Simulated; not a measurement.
Crystal: Ga2AsP.

```xyz
4
Lattice="1.9651 1.1346 6.4173 -1.9651 1.1346 6.4173 0.0000 -2.2691 6.4173" Properties=species:S:1:pos:R:3 pbc="T T T"
As    0.0000    0.0000   16.8466
Ga    0.0000    0.0000    9.5779
Ga    0.0000    0.0000    0.0471
P     0.0000    0.0000    7.2190
```

The cell comes from a database or a generator and needn't be the stable form of this composition.

Base run:

```yaml
Program: an electronic-structure code
Functional: r2SCAN0
Potentials_or_basis: built-in PAW
Cutoff: "500 eV (not typed: the program's choice for these potentials)"
k_mesh: 5 × 5 × 5
Occupations: fermi-dirac, width 0.05 eV
Spin: no spin polarisation
```

Its results: band gap on the k mesh 2.75 eV, direct; pressure -1.0 GPa; largest force 0.038 eV/Å.

Question: After a change of settings the same cell gave: band gap on the k mesh 1.46 eV, direct; pressure 0.1 GPa; largest force 0.018 eV/Å. Which change was it?
A. functional from r2SCAN0 to LDA; cutoff from 500 eV (not typed: the program's choice for these potentials) to 420 eV (not typed: the program's choice for these potentials)
B. functional from r2SCAN0 to PBEsol; cutoff from 500 eV (not typed: the program's choice for these potentials) to 420 eV (not typed: the program's choice for these potentials)
C. functional from r2SCAN0 to PBE0; cutoff from 500 eV (not typed: the program's choice for these potentials) to 420 eV (not typed: the program's choice for these potentials)
D. functional from r2SCAN0 to r2SCAN

Answer: D.

r2SCAN0 gives the wider gap, since exact exchange removes part of the self-interaction.

Caveats: odd divisions of the mesh miss points on the zone boundary, where band edges often lie, so the gap on the mesh can be too wide; the PAW data sets come from PBE, with cores solved anew for the run's functional, which leaves a small shift of forces and pressure; the density of states is complete only up to the lowest level of the last band computed; the thresholds are loose for stress (some runs).

Run times: 6 timed runs behind this (inputs of 4 atoms) took 8.2 s to 2.3 min of wall time each (median 51 s), on 2 threads of Intel Xeon Platinum 8488C (Sapphire Rapids). Launch command: `dft run input.yaml --threads 2 --pin off --max-ram 5632MiB --backend cpu --events-out ev --progress --plain --runs-dir out`. The hosts were shared, so the times are rough. The program was a development build.
